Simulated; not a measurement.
**What moves the field gradients of TiH8N2F6?**

Cell of run 1: a computed structure from the Materials Project (it need not be an observed phase).

Space group P-3m1 (No. 164); a = 5.8783, c = 4.6241 Å, γ = 120.00°.

```csv
site,Wyckoff,site symmetry,x,y,z
Ti,1a,-3m.,0.0000,0.0000,0.0000
H2,2d,3m.,0.3333,0.6667,0.0879
H4,6i,.m.,0.2391,0.4783,0.3862
N,2d,3m.,0.3333,0.6667,0.3088
F,6i,.m.,0.1519,0.8481,0.7700
```

One atom of each set is listed.

All runs are DFT with the program (plane waves and PAW, scalar-relativistic unless spin–orbit coupling is named, Γ-centred meshes, Fermi–Dirac smearing where given) in this cell.

Run 1: PBE, atoms as given; 420 eV, 4×4×5 k-points, smearing 0.02 eV.
Run 2: r2SCAN, atoms as given; 500 eV, 4×4×5 k-points, smearing 0.02 eV.
Run 3: PBE, gradients read without the response of the cores, atoms as given; 420 eV, 4×4×5 k-points, smearing 0.02 eV.

```csv
run,H2 V_zz (η),H4 V_zz (η),F V_zz (η)
1,3.26 (0.00),3.15 (0.01),4.42 (0.08)
2,?,?,?
3,3.26 (0.00),3.15 (0.01),4.54 (0.08)
```

V_zz in 10²¹ V/m²; 3 of the 5 sets of like atoms are followed.

(1) Estimate the row of run 2.

Results:

(1) H2: 3.19 (0.00); H4: 3.07 (0.01); F: 4.58 (0.07). It lies nearest to run 3, from whose tensors on these sites it differs by 0.11 at most (largest principal value of the difference, on F). Taken one at a time, the functional (r2SCAN with its higher cutoff) moves the tensors on these sites by up to 0.19 (largest principal value of the change, on F), the response of the cores by 0.11 (F).

The lattice is static: at room temperature ammonium may turn and average the couplings of its hydrogen. In runs 1, 3 the atoms aren't at the calculated equilibrium (largest force 0.26, 0.26 eV/Å).

Timing: 3 timed runs behind this (inputs of 17 atoms) took 8.9 to 20 s of wall time each, on one thread of Arm Neoverse V1. Launch command: `dft run input.yaml --threads 1 --pin off --max-ram 2560MiB --backend cpu --events-out ev --progress --plain --runs-dir out`. The hosts were shared, so the times are rough. The program was a development build.
